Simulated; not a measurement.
ZnSe: strain and displacement

```xyz
2
Lattice="0.0000 2.8338 2.8338 2.8338 0.0000 2.8338 2.8338 2.8338 0.0000" Properties=species:S:1:pos:R:3 pbc="T T T"
Zn    0.0000    0.0000    0.0000
Se    4.2507    4.2507    4.2507
```

Atoms are numbered in the order listed.

The cell is COD entry 9008857, as deposited and not checked against the literature; nothing was relaxed.

These are results of an electronic-structure code, DFT, PBE, all-electron LAPW, scalar-relativistic, not measurements.

Settings: a Γ-centred 8×8×8 k mesh, Fermi–Dirac smearing of 0.03 eV, basis error target 1 meV/atom, no spin polarisation.

The unchanged cell is at 2.12 GPa, so energy changes include a term −P ΔV where the volume moves.

Semilocal functionals give too small gaps.

x, y and z are the Cartesian axes of the cell as listed; fractional coordinates follow a strain, and an engineering shear is twice the off-diagonal strain component.

(1) With this change (equal xy, yz and zx engineering shear strains of +2 %), what becomes of the energy and stress and forces and gap?

With x and y strained by +3 %, z held: energy change -1 meV/atom; stress change (xx, yy, zz, yz, xz, xy) -3.77, -3.77, -2.79, 0.00, 0.00, 0.00 GPa, compression positive; gap on the k mesh 1.29 → 0.99 eV.

(2) With this change (atom 2 (Se) moved by (0.0354, 0.0354, 0.0000) Å), what becomes of the energy and stress and forces and gap?

(3) With this change (equal xy, yz and zx engineering shear strains of -2 %), what becomes of the energy and stress and forces and gap?

With equal xy, yz and zx engineering shear strains of +1 %: energy change +1 meV/atom; stress change (xx, yy, zz, yz, xz, xy) 0.03, 0.03, 0.03, -0.57, -0.57, -0.57 GPa, compression positive; change of the force on Se2 (0.053, 0.053, 0.053) eV/Å; gap on the k mesh 1.29 → 1.27 eV.

With equal xy, yz and zx engineering shear strains of +3 %: energy change +11 meV/atom; stress change (xx, yy, zz, yz, xz, xy) 0.25, 0.25, 0.25, -1.64, -1.64, -1.64 GPa, compression positive; change of the force on Zn1 (-0.142, -0.142, -0.142) eV/Å; gap on the k mesh 1.29 → 1.22 eV.

With equal xy, yz and zx engineering shear strains of -3 %: energy change +12 meV/atom; stress change (xx, yy, zz, yz, xz, xy) 0.28, 0.28, 0.28, 1.90, 1.90, 1.90 GPa, compression positive; change of the force on Zn1 (0.207, 0.207, 0.207) eV/Å; gap on the k mesh 1.29 → 1.21 eV.

(4) With this change (equal xy, yz and zx engineering shear strains of -1 %), what becomes of the energy and stress and forces and gap?

(5) What force constant does this one finite step give for Se2 along its displacement (all its periodic images move with it)?

Results:

(1) Energy change +5 meV/atom; stress change (xx, yy, zz, yz, xz, xy) 0.11, 0.11, 0.11, -1.12, -1.12, -1.12 GPa, compression positive; change of the force on Se2 (0.101, 0.101, 0.101) eV/Å; gap on the k mesh 1.29 → 1.25 eV.

(2) Energy change +4 meV/atom; stress change (xx, yy, zz, yz, xz, xy) 0.06, 0.06, 0.09, 0.71, 0.71, 0.08 GPa, compression positive; change of the force on Se2 (-0.199, -0.199, -0.026) eV/Å; gap on the k mesh 1.29 → 1.24 eV.

(3) Energy change +5 meV/atom; stress change (xx, yy, zz, yz, xz, xy) 0.12, 0.12, 0.12, 1.23, 1.23, 1.23 GPa, compression positive; change of the force on Se2 (-0.130, -0.130, -0.130) eV/Å; gap on the k mesh 1.29 → 1.23 eV.

(4) Energy change +1 meV/atom; stress change (xx, yy, zz, yz, xz, xy) 0.03, 0.03, 0.03, 0.60, 0.60, 0.60 GPa, compression positive; change of the force on Se2 (-0.061, -0.061, -0.061) eV/Å; gap on the k mesh 1.29 → 1.26 eV.

(5) k = −ΔF·u/|u|² = 5.63 eV/Å², so the force pulls the atom back.

Cost: 9 timed runs behind this (inputs of 2 atoms) took 32 to 76 s of wall time each (median 34 s), on one thread of Arm Neoverse V2 or Intel Xeon Platinum 8259CL (Skylake/Cascade Lake), where recorded. Launch command of the longest: `dft run input.yaml --threads 1 --pin off --max-ram 2048MiB --backend cpu --events-out ev --progress --plain --runs-dir out`. Some hosts were shared with other jobs. The program was a development build.
